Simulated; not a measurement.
Point defect: Si on a Ga site in GaN

Theory: DFT PBE, scalar-relativistic, plane waves, PAW. (420 eV cutoff, 2×2×2 k-mesh, Gaussian smearing of 0.01 eV, collinear spin in charge 0 alone)

Host crystal, relaxed:

```
CELL_PARAMETERS angstrom
3.21837 0.00000 0.00000
-1.60919 2.78719 0.00000
0.00000 0.00000 5.24317
ATOMIC_POSITIONS crystal
Ga 0.66667 0.33333 0.49913
Ga 0.33333 0.66667 0.99913
N 0.66667 0.33333 0.87587
N 0.33333 0.66667 0.37587
```

Supercell of 72 atoms, rows in host cell vectors: -3 -3 0; 3 0 0; 0 0 2. Atoms relax at the host's cell from a start displaced at random by 0.06 Å near the defect, so other minima may exist. The cell is small, so energies carry finite-size errors of tenths of an eV. The host's Kohn–Sham gap is 1.71 eV.

Starting moments were lost in some runs.

Defect: Si on a Ga site, charge 0.

Command:

```bash
dft run input.yaml --threads 8 --pin off --max-ram 20480MiB --backend cpu --events-out ev --progress --plain --runs-dir out
```

The input:

```yaml
crystal:
  lattice:
    - [-4.8275562341, -8.3615726739, 0.0]
    - [9.6551124682, 0.0, 0.0]
    - [0.0, 0.0, 10.4863369411]
  atoms:
    - { symbol: Si, position: [0.5642752224, 0.1222815713, 0.2572480367], spin: 0.2 }
    - { symbol: Ga, position: [0.5555555556, 0.1111111111, 0.7495674345] }
    - { symbol: Ga, position: [0.5555555556, 0.4444444444, 0.2495674345] }
    - { symbol: Ga, position: [0.5555555556, 0.4444444444, 0.7495674345] }
    - { symbol: Ga, position: [0.2222222222, 0.1111111111, 0.2495674345] }
    - { symbol: Ga, position: [0.2222222222, 0.1111111111, 0.7495674345] }
    - { symbol: Ga, position: [0.5555555556, 0.7777777778, 0.2495674345] }
    - { symbol: Ga, position: [0.5555555556, 0.7777777778, 0.7495674345] }
    - { symbol: Ga, position: [0.2222222222, 0.4444444444, 0.2495674345] }
    - { symbol: Ga, position: [0.2222222222, 0.4444444444, 0.7495674345] }
    - { symbol: Ga, position: [0.8888888889, 0.1111111111, 0.2495674345] }
    - { symbol: Ga, position: [0.8888888889, 0.1111111111, 0.7495674345] }
    - { symbol: Ga, position: [0.2222222222, 0.7777777778, 0.2495674345] }
    - { symbol: Ga, position: [0.2222222222, 0.7777777778, 0.7495674345] }
    - { symbol: Ga, position: [0.8888888889, 0.4444444444, 0.2495674345] }
    - { symbol: Ga, position: [0.8888888889, 0.4444444444, 0.7495674345] }
    - { symbol: Ga, position: [0.8888888889, 0.7777777778, 0.2495674345] }
    - { symbol: Ga, position: [0.8888888889, 0.7777777778, 0.7495674345] }
    - { symbol: Ga, position: [0.4444444444, 0.8888888889, 0.4995674345] }
    - { symbol: Ga, position: [0.4444444444, 0.8888888889, 0.9995674345] }
    - { symbol: Ga, position: [0.4444444444, 0.2222222222, 0.4995674345] }
    - { symbol: Ga, position: [0.4444444444, 0.2222222222, 0.9995674345] }
    - { symbol: Ga, position: [0.1111111111, 0.8888888889, 0.4995674345] }
    - { symbol: Ga, position: [0.1111111111, 0.8888888889, 0.9995674345] }
    - { symbol: Ga, position: [0.4444444444, 0.5555555556, 0.4995674345] }
    - { symbol: Ga, position: [0.4444444444, 0.5555555556, 0.9995674345] }
    - { symbol: Ga, position: [0.1111111111, 0.2222222222, 0.4995674345] }
    - { symbol: Ga, position: [0.1111111111, 0.2222222222, 0.9995674345] }
    - { symbol: Ga, position: [0.7777777778, 0.8888888889, 0.4995674345] }
    - { symbol: Ga, position: [0.7777777778, 0.8888888889, 0.9995674345] }
    - { symbol: Ga, position: [0.1111111111, 0.5555555556, 0.4995674345] }
    - { symbol: Ga, position: [0.1111111111, 0.5555555556, 0.9995674345] }
    - { symbol: Ga, position: [0.7777777778, 0.2222222222, 0.4995674345] }
    - { symbol: Ga, position: [0.7777777778, 0.2222222222, 0.9995674345] }
    - { symbol: Ga, position: [0.7777777778, 0.5555555556, 0.4995674345] }
    - { symbol: Ga, position: [0.7777777778, 0.5555555556, 0.9995674345] }
    - { symbol: "N", position: [0.5598453437, 0.1311024222, 0.4406358373], spin: 0.2 }
    - { symbol: "N", position: [0.5555555556, 0.1111111111, 0.9379325655] }
    - { symbol: "N", position: [0.5555555556, 0.4444444444, 0.4379325655] }
    - { symbol: "N", position: [0.5555555556, 0.4444444444, 0.9379325655] }
    - { symbol: "N", position: [0.2222222222, 0.1111111111, 0.4379325655] }
    - { symbol: "N", position: [0.2222222222, 0.1111111111, 0.9379325655] }
    - { symbol: "N", position: [0.5555555556, 0.7777777778, 0.4379325655] }
    - { symbol: "N", position: [0.5555555556, 0.7777777778, 0.9379325655] }
    - { symbol: "N", position: [0.2222222222, 0.4444444444, 0.4379325655] }
    - { symbol: "N", position: [0.2222222222, 0.4444444444, 0.9379325655] }
    - { symbol: "N", position: [0.8888888889, 0.1111111111, 0.4379325655] }
    - { symbol: "N", position: [0.8888888889, 0.1111111111, 0.9379325655] }
    - { symbol: "N", position: [0.2222222222, 0.7777777778, 0.4379325655] }
    - { symbol: "N", position: [0.2222222222, 0.7777777778, 0.9379325655] }
    - { symbol: "N", position: [0.8888888889, 0.4444444444, 0.4379325655] }
    - { symbol: "N", position: [0.8888888889, 0.4444444444, 0.9379325655] }
    - { symbol: "N", position: [0.8888888889, 0.7777777778, 0.4379325655] }
    - { symbol: "N", position: [0.8888888889, 0.7777777778, 0.9379325655] }
    - { symbol: "N", position: [0.449334141, 0.8942730245, 0.1893197391], spin: 0.2 }
    - { symbol: "N", position: [0.4444444444, 0.8888888889, 0.6879325655] }
    - { symbol: "N", position: [0.4390401298, 0.2089511421, 0.1791513027], spin: 0.2 }
    - { symbol: "N", position: [0.4444444444, 0.2222222222, 0.6879325655] }
    - { symbol: "N", position: [0.1111111111, 0.8888888889, 0.1879325655] }
    - { symbol: "N", position: [0.1111111111, 0.8888888889, 0.6879325655] }
    - { symbol: "N", position: [0.4444444444, 0.5555555556, 0.1879325655] }
    - { symbol: "N", position: [0.4444444444, 0.5555555556, 0.6879325655] }
    - { symbol: "N", position: [0.1111111111, 0.2222222222, 0.1879325655] }
    - { symbol: "N", position: [0.1111111111, 0.2222222222, 0.6879325655] }
    - { symbol: "N", position: [0.7777777778, 0.8888888889, 0.1879325655] }
    - { symbol: "N", position: [0.7777777778, 0.8888888889, 0.6879325655] }
    - { symbol: "N", position: [0.1111111111, 0.5555555556, 0.1879325655] }
    - { symbol: "N", position: [0.1111111111, 0.5555555556, 0.6879325655] }
    - { symbol: "N", position: [0.7786404935, 0.2226854414, 0.1833152322], spin: 0.2 }
    - { symbol: "N", position: [0.7777777778, 0.2222222222, 0.6879325655] }
    - { symbol: "N", position: [0.7777777778, 0.5555555556, 0.1879325655] }
    - { symbol: "N", position: [0.7777777778, 0.5555555556, 0.6879325655] }
  host:
    lattice:
      - [3.2183708227, 0.0, 0.0]
      - [-1.6091854114, 2.7871908913, 0.0]
      - [0.0, 0.0, 5.2431684705]
    atoms:
      - { symbol: Ga, position: [0.6666666667, 0.3333333333, 0.4991348691] }
      - { symbol: Ga, position: [0.3333333333, 0.6666666667, 0.9991348691] }
      - { symbol: "N", position: [0.6666666667, 0.3333333333, 0.8758651309] }
      - { symbol: "N", position: [0.3333333333, 0.6666666667, 0.3758651309] }
basis:
  ecutwfc: 420
  xc_grid: 2
kpoints:
  mp_grid: { grid: [2, 2, 2], shift: [0.0, 0.0, 0.0] }
hamiltonian:
  xc: pbe
scf:
  occupations: { method: gaussian, width: 0.01 }
output:
  forces: true
  stress: false
  eigenvalues: true
  populations: true
  charged_corrections:
    defect_position: [0.55555556, 0.11111111, 0.24956743]
    epsilon: [[10.4928, 0.0, 0.0], [0.0, 10.4928, 0.0], [0.0, 0.0, 11.6882]]
  write_density: true
  write_potential: true
  elf: true
  volumetric_format: npy
magnetization:
  spin_polarized: true
relax:
  adjacent_minimum: "off"
  f_tol: 0.025
  max_steps: 45
```

From the output:

```
Warning: RAYON_NUM_THREADS=8 ignored (pool sized by the plan → 8); use --threads N
Crystal: 72 atoms, lattice volume = 846.582 Å³
Basis set: ecut = 420 eV, 16529 PW (Γ), exchange–correlation on 144×144×144 points (8 copies of the dense FFT grid, shifted against one another)
Bands: 392, of which v1, the nominal top of the filled ones, is band 320 counted from 1 (319 counted from 0)
Symmetry: 1 space group operations
Space group: P1 (ITA 1), of the structure as read, at distance tolerance 9.5e-5 Å
k-points: 8
relax step   1: F+E_penalty+E_count = -146896.25110587 eV  Δ(F+E_penalty+E_count) = +0.000e0 eV  max|allowed force component| = 3.209e0 eV/Å  Δτ_max = 0.0000 Å
relax step   2: F+E_penalty+E_count = -146897.30042381 eV  Δ(F+E_penalty+E_count) = -1.049e0 eV  max|allowed force component| = 1.861e0 eV/Å  Δτ_max = 0.1583 Å
relax step   3: F+E_penalty+E_count = -146897.81202341 eV  Δ(F+E_penalty+E_count) = -5.116e-1 eV  max|allowed force component| = 3.178e-1 eV/Å  Δτ_max = 0.1046 Å
relax step   4: F+E_penalty+E_count = -146897.83880758 eV  Δ(F+E_penalty+E_count) = -2.678e-2 eV  max|allowed force component| = 8.669e-2 eV/Å  Δτ_max = 0.0265 Å
relax step   5: F+E_penalty+E_count = -146897.84127028 eV  Δ(F+E_penalty+E_count) = -2.463e-3 eV  max|allowed force component| = 1.235e-2 eV/Å  Δτ_max = 0.0072 Å
SCF converged after 14 iterations
Free energy (F): -146897.841270 eV
E sigma→0 (E₀):  -146897.840307 eV
Fermi energy:    12.396484 eV
```

The relaxation gained 1.59 eV in 5 steps. It took 4.6 min on 8 threads of AMD EPYC 9R45 96-Core Processor (Zen 5) (shared host), peak memory 12 GiB.